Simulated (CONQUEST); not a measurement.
Write the native input for CONQUEST 1.3 that does the following.

```
Task                : single point
Functional          : PBE
Potentials or basis : PseudoDojo NC PBE, DZP, grid cutoff 120 Ha
k mesh              : 8 × 8 × 8
Occupations         : fermi-dirac, width 0.05 eV
Spin                : no spin polarisation
Solver              : diagonalisation
SCF tolerance       : 1e-06
```

The system is ZrRh.

```xyz
2
Lattice="3.2827 0.0000 0.0000 0.0000 3.2827 0.0000 0.0000 0.0000 3.2827" Properties=species:S:1:pos:R:3 pbc="T T T"
Rh    3.2788    0.0144    3.2427
Zr    1.6434    1.6274    1.6221
```

The cell comes from a database or a generator and needn't be the stable form of this composition.

The cell isn't the ideal one: atoms moved at random, drawn with an rms of 0.05 Å.

The input as run:

Conquest_input

```
IO.Title ZrRh
IO.Coordinates coords.dat
IO.FractionalAtomicCoords T
IO.Iprint 2
IO.Iprint_init 1
General.NumberOfSpecies 2
General.PseudopotentialType hamann
AtomMove.TypeOfRun static
AtomMove.FullStress T
Grid.GridCutoff 120
DM.SolutionMethod diagon
Diag.MPMesh T
Diag.GammaCentred T
Diag.MPMeshX 8
Diag.MPMeshY 8
Diag.MPMeshZ 8
Diag.kT 0.00183747
minE.SCTolerance 1e-6
SC.MaxIters 100
IO.AtomChargeOutput T
%block ChemicalSpeciesLabel
1 102.910 Rh
2 91.220 Zr
%endblock
```

coords.dat

```
    6.2034469028     0.0000000000     0.0000000000
    0.0000000000     6.2034469028     0.0000000000
    0.0000000000     0.0000000000     6.2034469028
2
  0.9987900000   0.0043880000   0.9878110000 1 T T T
  0.5006060000   0.4957620000   0.4941270000 2 T T T
```

Potentials or basis: PseudoDojo NC PBE, DZP, grid cutoff 120 Ha.

The run is started by

```bash
$ OMP_NUM_THREADS=1 Conquest
```

Results of the run:

```json
{"Pressure": "3.3 GPa", "Largest force": "0.194 eV/Å", "Band gap on the k mesh": "none (metal or under the smearing width)", "Mulliken charges": "Rh -0.77; Zr +0.77 e"}
```

Caveat: Mulliken charges move with the basis; the basis of atomic orbitals isn't converged, which shifts pressures, moduli and gaps.

Wall time 2.8 min on 1 thread of Intel(R) Xeon(R) Platinum 8259CL CPU @ 2.50GHz (Skylake/Cascade Lake), on a shared host, peak memory 0.53 GiB.
